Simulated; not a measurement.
A run of the program is set up as follows.

File input.yaml:

```yaml
crystal:
  lattice:
    - [0.0, 3.611146, 3.611146]
    - [3.611146, 0.0, 3.611146]
    - [3.611146, 3.611146, 0.0]
  atoms:
    - { symbol: Te, position: [0.25, 0.25, 0.25] }
    - { symbol: Sn, position: [0.0, 0.0, 0.0] }
hamiltonian:
  xc: pbesol
  pseudopotentials: { kind: paw }
kpoints:
  mp_grid: { grid: [7, 7, 7] }
scf:
  occupations: { method: fermi_dirac, width: 0.05 }
output:
  forces: true
  stress: true
  eigenvalues: true
relax:
  f_tol: 0.01
  max_steps: 40
  cell: { stress_tol: 0.05, p_target: 20.0 }
```

Potentials or basis: built-in PAW.

Command:

```sh
$ dft run input.yaml --threads 2 --pin off --max-ram 5632MiB --backend cpu --events-out ev --progress --plain --runs-dir out
```

Estimate the space group after relaxing (to 0.05 Å).

F-43m (No. 216).

Estimate the band gap on the k mesh.

none (metal or under the smearing width).

What does it give for the relaxed volume?

30.76 Å³/atom.

Predict the relaxed cell.

a = 4.431 Å, b = 4.431 Å, c = 4.431 Å, α = 60.00°, β = 60.00°, γ = 60.00°.

The path:
| step | energy change (eV) | largest force (eV/Å) | volume (Å³) |
| --- | --- | --- | --- |
| 1 | 0.0000 | 0.0000 | 94.18 |
| 2 | 0.0392 | 0.0000 | 81.07 |
| 3 | 0.5054 | 0.0000 | 69.23 |
| 4 | 1.5579 | 0.0000 | 59.08 |
| 5 | 1.1890 | 0.0000 | 61.80 |
| 6 | 1.2247 | 0.0000 | 61.51 |
| 7 | 1.2274 | 0.0000 | 61.51 |

Caveat: the volume moved by over 15 %; the plane-wave basis is chosen anew once the cell has moved, so the energies of steps on either side of that aren't comparable; the PAW data sets come from PBE, with cores solved anew for the run's functional, which leaves a small shift of forces and pressure. Spin-orbit coupling is left out, which matters for the levels of Te.

The PBEsol cell relaxation behind this (2 atoms in its input) took 25 s of wall time on 2 threads of Intel Xeon Platinum 8488C (Sapphire Rapids), with a peak memory of 0.45 GiB. The host was shared, and the program was a development build.
